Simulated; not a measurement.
## MgPd: electron density at the nuclei under pressure

```
CELL_PARAMETERS angstrom
3.16000 0.00000 0.00000
0.00000 3.16000 0.00000
0.00000 0.00000 3.16000
ATOMIC_POSITIONS crystal
Mg 0.00000 0.00000 0.00000
Pd 0.50000 0.50000 0.50000
```

Atoms are numbered in the order listed.

Conventional cell: a = 3.160 Å, b = 3.160 Å, c = 3.160 Å, α = 90.00°, β = 90.00°, γ = 90.00°. Around Mg (atom 1) lie 8 Pd at 2.74 Å. Pd (atom 2) is surrounded by 8 Mg at 2.74 Å.

The cell is COD entry 1538006, as deposited and not checked against the literature; nothing was relaxed.

Spin polarisation is left out, and whether a magnetic state lies lower isn't shown here.

Theory: DFT, PBE, all-electron PAW with datasets made for the crystal, scalar-relativistic.

Sampling and basis: a Γ-centred 12×12×12 k mesh, Fermi–Dirac smearing of 0.03 eV, cutoff 260 eV (chosen by the program for this cell), no spin polarisation.

The contact density is the mean electron density over the nuclear volume; its changes follow the s electrons' response to bonding and compression. Changes below are taken from the unscaled cell, where it is 7804.34 e/Å³ at Mg1, 865667 e/Å³ at Pd2.

```tsv
V/V(cell)	P (GPa)	Δρ(0) Mg1 (e/Å³)	Δρ(0) Pd2 (e/Å³)
0.9500	8.4	?	?
1.0000	2.4	0.00	0.00
1.0500	-2.2	?	-3.80
```

(1) Give the missing entry: row "0.9500", column "Δρ(0) Mg1 (e/Å³)".

(2) Fill in "Δρ(0) Mg1 (e/Å³)" for the row "1.0500".

(3) What belongs in the row "0.9500", column "Δρ(0) Pd2 (e/Å³)"?

The datasets are made afresh for each cell, so very small changes are uncertain.

Answers

(1) 0.24.

(2) -0.20.

(3) 4.16.

Cost: 3 timed runs behind this (inputs of 2 atoms) took 5.7 to 10 s of wall time each, on one thread (processor not recorded). The program was a development build.
